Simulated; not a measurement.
**InRh: strain energy, fitted**

InRh, Pm-3m, a = 3.189 Å. The structure is a COD entry; whether it is the stable form wasn't checked. The program: PBEsol, PAW, 420 eV, Γ-centred 16×16×16 mesh on 2 atoms, Gaussian smearing 0.10 eV; no spin polarisation. Series: equal strain along all axes, cell held, atoms fixed by symmetry; x is the strain in per cent. y is the free energy over the unstrained cell, V0 = 16.218 Å³/atom.

| x (%) | y (meV/atom) |
| --- | --- |
| -6.0 | 367.40 |
| -4.0 | ? |
| -2.0 | 34.43 |
| 0.0 | 0.00 |
| 2.0 | 29.39 |
| 4.0 | 108.34 |
| 6.0 | 224.79 |

Question: Fit y = c2 x² + c3 x³ to the other rows, turn c2 into a modulus, and predict the missing energy.

Answer: Least squares on the rows shown. y = 8.2107 x² − 0.33135 x³. In eV per unit strain² c2 is 82.11; the stiffness is B for this strain (E = 9/2 B V0 ε², shape held): 2 × 82.11 × 160.2 / (9 × 16.218) = 180 GPa. At x = -4.0 the fit asked for gives 152.58 meV/atom. The run gave 149.90 meV/atom, so the fit is 2.68 meV/atom too high, 0.73 % of the span of the series, against an rms of 1.07 meV/atom on the fitted rows. With a term in x⁴ added, a fit to the same known rows predicts 150.50 meV/atom, so most of the miss is curvature that the known rows already hold.

Cost: 7 of the runs behind this (PBEsol single point; inputs of 2 atoms) took 5.1 to 7.3 s of wall time each (median 5.8 s), on one thread of Arm Neoverse V1. Launch command: `dft run input.yaml --threads 1 --pin off --max-ram 2560MiB --backend cpu --events-out ev --progress --plain --runs-dir out`. The hosts were shared, so the times are rough. The program was a development build.
